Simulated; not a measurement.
## AlGaN2: energy along a strain

AlGaN2, P3m1, a = 3.172 Å, c = 5.143 Å. The structure is a Materials Project entry; whether it is the stable form wasn't checked. The program: PBE, PAW, 420 eV, Γ-centred 12×12×6 mesh on 4 atoms, Gaussian smearing 0.05 eV; no spin polarisation. Cell vectors (Å): 3.172 0.000 0.000; -1.586 2.747 0.000; 0.000 0.000 5.143. The cell is strained by x per cent times the pattern (0 0 0 0 0 1) in the order xx yy zz yz xz xy (engineering shears), with fractional coordinates held. y is the free energy over the start, V0 = 11.205 Å³/atom. Symmetry makes y even in x.

| x (%) | y (meV/atom) |
| --- | --- |
| -4.00 | ? |
| -2.00 | 2.17 |
| 0.00 | 0.00 |
| 0.50 | 0.14 |
| 1.00 | 0.54 |
| 1.50 | 1.23 |
| 2.50 | 3.40 |
| 3.00 | 4.89 |
| 3.50 | 6.67 |

Question: Fit y = c2 x² + c4 x⁴ to the other rows, get the stiffness along the pattern, and predict the missing energy.

Answer: Least squares on the rows shown. y = 0.5428 x² + 0.0001214 x⁴. The clamped-ion stiffness p·C·p = 2 × 5.428 eV × 160.2 / 11.205 Å³ = 155 GPa, which is C66 in these axes. At x = -4.00 the fit asked for gives 8.72 meV/atom. The run gave 8.71 meV/atom, so the fit is 0.01 meV/atom too high, a small miss on the scale of the series.

Cost: 9 runs of about 2.1 core-minutes in all, on Intel Xeon 6975P-C (Granite Rapids) (shared hosts).